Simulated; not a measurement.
FeI2:

```xyz
3
Lattice="4.0400 0.0000 0.0000 -2.0200 3.4987 0.0000 0.0000 0.0000 6.7500" Properties=species:S:1:pos:R:3 pbc="T T T"
I     2.0200    1.1662    5.0625
I     0.0000    2.3325    1.6875
Fe    0.0000    0.0000    0.0000
```

Base run:

| Item | Value |
| --- | --- |
| Program | unnamed code |
| Functional | LDA |
| Potentials or basis | built-in PAW |
| Cutoff | 420 eV |
| Density cutoff | 1680 eV |
| k mesh | 6 × 6 × 3 |
| Occupations | fermi-dirac, width 0.05 eV |
| Spin | non-collinear spin, ferromagnetic start, spin-orbit coupling |
| Starting moments | [[0.0, 0.0, 0.0], [0.0, 0.0, 0.0], [2.121, 2.121, 0.0]] μB |

Its results: band gap on the k mesh none (metal or under the smearing width); pressure -5.3 GPa; net moment 3.97 μB per cell; largest force 0.860 eV/Å.

**Question.** The run is repeated on the same cell with these changes: functional from LDA to PBEsol. What comes out?

**Answer.** Band gap on the k mesh none (metal or under the smearing width); pressure -3.6 GPa; net moment 3.98 μB per cell; largest force 0.740 eV/Å.

PBEsol binds less tightly than LDA, so the same cell stands under more pressure.

Caveats: the cell's inner coordinates are idealised or old, which leaves forces on the atoms; semilocal functionals often make such compounds metallic where correlation or magnetic order opens a gap, which also shifts bond lengths; the PAW data sets come from PBE, with cores solved anew for the run's functional, which leaves a small shift of forces and pressure; this functional lacks dispersion, which binds the layers, so the pressure and a relaxed spacing across them are unreliable (some runs).

Not every run made on this cell is shown here.

Wall time of the runs with 3 atoms in the input: PBEsol band structure with spin-orbit coupling, 2.8 min on 2 threads of Arm Neoverse V2; LDA band structure with spin-orbit coupling, 4.1 min on 2 threads of Intel Xeon at 2.5 GHz (Skylake/Cascade Lake). Launch command: `dft run input.yaml --threads 2 --pin off --max-ram 5632MiB --backend cpu --events-out ev --progress --plain --runs-dir out`. This isn't a like-for-like benchmark. The hosts were shared, so the times are rough. The program was a development build.
